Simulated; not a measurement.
LaSi

Method: r²SCAN, scalar-relativistic; no spin polarisation; PAW, 500 eV, Γ-centred 8×8×4 mesh, 0.05 eV Gaussian smearing. The datasets are the program's generated set soft_2.

```yaml
crystal:
  lattice:
    - [2.30610, -6.74310, 0.00000]
    - [2.30610, 6.74310, 0.00000]
    - [0.00000, 0.00000, 6.64095]
  atoms:
    - { symbol: La, position: [0.27531, 0.72469, 0.25000] }
    - { symbol: La, position: [0.72469, 0.27531, 0.75000] }
    - { symbol: La, position: [0.55095, 0.44905, 0.25000] }
    - { symbol: La, position: [0.44905, 0.55095, 0.75000] }
    - { symbol: Si, position: [0.09119, 0.90881, 0.93626] }
    - { symbol: Si, position: [0.90881, 0.09119, 0.06374] }
    - { symbol: Si, position: [0.90881, 0.09119, 0.43626] }
    - { symbol: Si, position: [0.09119, 0.90881, 0.56374] }
```

The chain of runs began from a structure of the Materials Project database, expanded in volume; all values here are this work's own. Such entries can be computed or ordered models and not known phases.

Problem. Which orbitals carry the states at the Fermi level, and how many states are there?

Solution. Within 0.1 eV of it: La 5d 70 %, Si 3p 17 % (shares among the projected shells). The density of states at the Fermi level is about 5.9 states/eV per cell, averaged over 0.3 eV.

Density of states (tetrahedra, averaged over 0.4 eV; states/eV per cell of 8 atoms; energy in eV from the Fermi level; projections on Löwdin-orthogonalised atomic orbitals, summed over sites):

```tsv
E	total	La 4f	La 5d	Si 3p	Si 3s	La 6s
-5.65	1.5	0.0	0.3	0.3	0.7	0.0
-5.25	1.6	0.0	0.4	0.3	0.9	0.0
-4.85	0.2	0.0	0.0	0.0	0.1	0.0
-4.45	0.0	0.0	0.0	0.0	0.0	0.0
-4.05	0.6	0.0	0.1	0.4	0.0	0.1
-3.65	2.8	0.0	0.5	1.7	0.1	0.4
-3.25	4.8	0.1	0.9	3.0	0.1	0.4
-2.85	4.8	0.1	1.2	2.8	0.1	0.3
-2.45	6.7	0.1	2.1	3.7	0.2	0.3
-2.05	7.4	0.2	2.1	4.4	0.2	0.2
-1.65	6.7	0.2	2.4	3.6	0.1	0.1
-1.25	5.2	0.2	2.4	2.2	0.1	0.1
-0.85	2.7	0.1	1.7	0.7	0.0	0.1
-0.45	4.0	0.2	2.6	0.8	0.1	0.2
-0.05	6.1	0.4	4.1	1.0	0.1	0.2
0.35	4.3	0.4	2.9	0.6	0.0	0.2
0.75	5.2	0.7	3.3	0.6	0.1	0.2
1.15	8.1	2.4	3.9	1.0	0.2	0.2
1.55	9.1	4.2	3.5	0.7	0.2	0.1
1.95	18.8	13.4	3.4	0.9	0.2	0.3
2.35	45.8	41.7	2.7	0.5	0.1	0.2
2.75	59.9	56.1	2.9	0.5	0.1	0.1
```

 Spin–orbit coupling, which matters for such heavy elements, is left out.

The r2SCAN single point behind this (8 atoms in its input) took 34 s on 4 threads of AMD EPYC 9R45 (Zen 5), with a peak memory of 2.3 GiB. Launch command: `dft run input.yaml --threads 4 --pin off --max-ram 8192MiB --backend cpu --events-out ev --progress --plain --runs-dir out`. The host was shared, so the time is rough. The program was a development build.
